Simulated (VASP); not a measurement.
Crystal: NiH.

```
Ni H
1.0
     0.00000    1.83867    1.83867
     1.83867    0.00000    1.83867
     1.83867    1.83867    0.00000
Ni H
1 1
Direct
  0.00000 0.00000 0.00000
  0.50000 0.50000 0.50000
```

The cell comes from a database or a generator and needn't be the stable form of this composition.

Base run:

```yaml
Program: VASP 6.6.1
Functional: r2SCAN
Potentials_or_basis: VASP PAW PBE potentials, release 64 (Ni, H)
Cutoff: 520 eV
k_mesh: 15 × 15 × 15
Occupations: fermi-dirac, width 0.05 eV
Spin: no spin polarisation
```

Its results: band gap on the k mesh none (metal or under the smearing width); pressure 0.8 GPa.

The run is repeated on the same cell with these changes: functional from r2SCAN to PBEsol; further incar settings from ALGO = Normal; EDIFF = 1e-08; NBANDS = 12 to ALGO = Fast; EDIFF = 1e-07; NBANDS = 12. What comes out?

Band gap on the k mesh none (metal or under the smearing width); pressure -1.1 GPa.

Caveats: the PAW data sets were made with another functional, which shifts forces and pressure a little.

Run times: of two timed runs behind this (inputs of 2 atoms), the shorter needed 15 s of wall time and the longer 54 s, on one MPI rank of Intel Xeon Platinum 8488C (Sapphire Rapids). Among them: PBEsol single point, 15 s. Launch command: `mpirun -np 1 vasp_std > vasp.out`. The hosts were shared, so the times are rough.
